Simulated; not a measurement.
## Sr2CrO4 at several levels of theory

One geometry, relaxed with PBE, and single points on it; plane waves with PAW potentials, scalar-relativistic unless the row names spin-orbit coupling. Collinear spin, ending at 2.0 μB a primitive cell. +U rows take U_eff Cr 3.70 eV on the d shells. Meshes are on the primitive cell of 7 atoms. Gaps are the least over mesh and band path; pressure is positive in compression. Smearing is Gaussian, 0.10 eV.

Space group I4/mmm (No. 139). a = 3.804 Å, b = 3.804 Å, c = 12.708 Å, α = 90.00°, β = 90.00°, γ = 90.00°
```json
{"atom": "Sr", "site": "4e", "symmetry": "4mm", "x": "0.5000", "y": "0.5000", "z": "0.1457"}
{"atom": "Cr", "site": "2a", "symmetry": "4/mmm", "x": "0.0000", "y": "0.0000", "z": "0.0000"}
{"atom": "O", "site": "4e", "symmetry": "4mm", "x": "0.5000", "y": "0.5000", "z": "0.3432"}
{"atom": "O", "site": "4c", "symmetry": "mmm.", "x": "0.0000", "y": "0.5000", "z": "0.0000"}
```

| level | cutoff (eV) | k mesh | gap (eV) | pressure (GPa) | largest moment (μB) | rough cost with bands (core-min) |
| --- | --- | --- | --- | --- | --- | --- |
| PBE | 420 | 14×14×14 | 0 | 0.0 | 1.56 | 8 |

What do r2SCAN, PBE+U, PBEsol give on the same cell?

| level | cutoff (eV) | k mesh | gap (eV) | pressure (GPa) | largest moment (μB) | rough cost with bands (core-min) |
| --- | --- | --- | --- | --- | --- | --- |
| r2SCAN | 500 | 14×14×14 | 0 | -3.2 | 1.69 | 22 |
| PBE+U | 420 | 14×14×14 | 0 | 2.1 | 1.88 | 20 |
| PBEsol | 420 | 14×14×14 | 0 | -5.9 | 1.54 | 11 |

The state reached may not be the lowest one. The cell holds one magnetic atom, so it can only be ferromagnetic; an antiferromagnetic order may lie lower.

Hardware used for the timed runs behind this: 2 threads of Arm Neoverse V1. The hosts were shared with other jobs. The program was a development build.
